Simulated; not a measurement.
Runs of the program on Fe. The structure is cubic, space group Im-3m (No. 229). The conventional cell has a = 2.886 Å, b = 2.886 Å, c = 2.886 Å, α = 90.00°, β = 90.00°, γ = 90.00°. Around Fe (site symmetry m-3m) lie 8 Fe at 2.50 Å.

```csv
task,level,U,cell,cutoff (eV),smearing,gap on the mesh (eV),pressure (GPa),moment (μB),relaxed volume (Å³/atom)
single point,PBE,-,as given,303,gaussian 0.05 eV,none,-9.8,2.24,-
density of states,PBEsol,-,as given,303,fermi-dirac 0.05 eV,none,(b),2.25,-
relaxation of cell and atoms,PBEsol,-,relaxed to 5 GPa,-,fermi-dirac 0.05 eV,-,5.0,2.02,-
single point,PBE,-,as given,303,gaussian 0.022 eV,none,-9.8,2.24,-
single point,RPBE,-,as given,303,gaussian 0.1 eV,none,-3.6,2.29,-
relaxation of cell and atoms,PBEsol,-,relaxed to 30 GPa,-,fermi-dirac 0.05 eV,-,30.0,1.95,-
relaxation of cell and atoms,PBEsol,-,relaxed to 10 GPa,-,fermi-dirac 0.05 eV,-,10.0,2.01,-
relaxation of cell and atoms,PBEsol,-,relaxed to 20 GPa,-,fermi-dirac 0.05 eV,-,20.0,1.99,-
relaxation of cell and atoms,BLYP,-,relaxed,-,fermi-dirac 0.05 eV,-,0.0,2.15,(a)
density of states,PBEsol+U,Fe d U = 2 eV,as given,303,fermi-dirac 0.05 eV,none,-6.7,2.65,-
relaxation of cell and atoms,PBEsol,-,relaxed,-,fermi-dirac 0.05 eV,-,0.0,2.05,10.79
single point,PBE,-,as given,303,gaussian 0.018 eV,none,-9.8,2.24,-
```

Alike in all rows: potentials or basis all-electron LAPW, scalar-relativistic; spin collinear, ferromagnetic start; k mesh 13 × 13 × 13; basis error allowed 0.001 eV/atom.

Q: Fill in the values left out.

A: (a) 11.80; (b) -18.1.

Caveats: the volume moved by over 15 % (some runs); the magnetic state may not be the lowest (some runs); U is the effective U less J, on atomic orbitals that reach past the spheres (some runs); the U is typed as a test and isn't derived for this compound (some runs).

A gap of «none» marks a metal or a gap under the smearing width.

Cost: 12 timed runs behind this took 8 to 88 s of wall time each (median 25 s), on 2 threads of Arm Neoverse V1 or Intel Xeon at 2.5 GHz (Skylake/Cascade Lake). Among them: RPBE single point, 8.2 s; PBE single point (3 runs), 8 to 8.5 s each; BLYP cell relaxation, 23 s; PBEsol cell relaxation (5 runs), 78 to 88 s each. Launch command: `dft run input.yaml --threads 2 --pin off --max-ram 6144MiB --backend cpu --events-out ev --progress --plain --runs-dir out`. The times give a sense of scale, and aren't a controlled comparison. The hosts were shared with other jobs. The program was a development build.
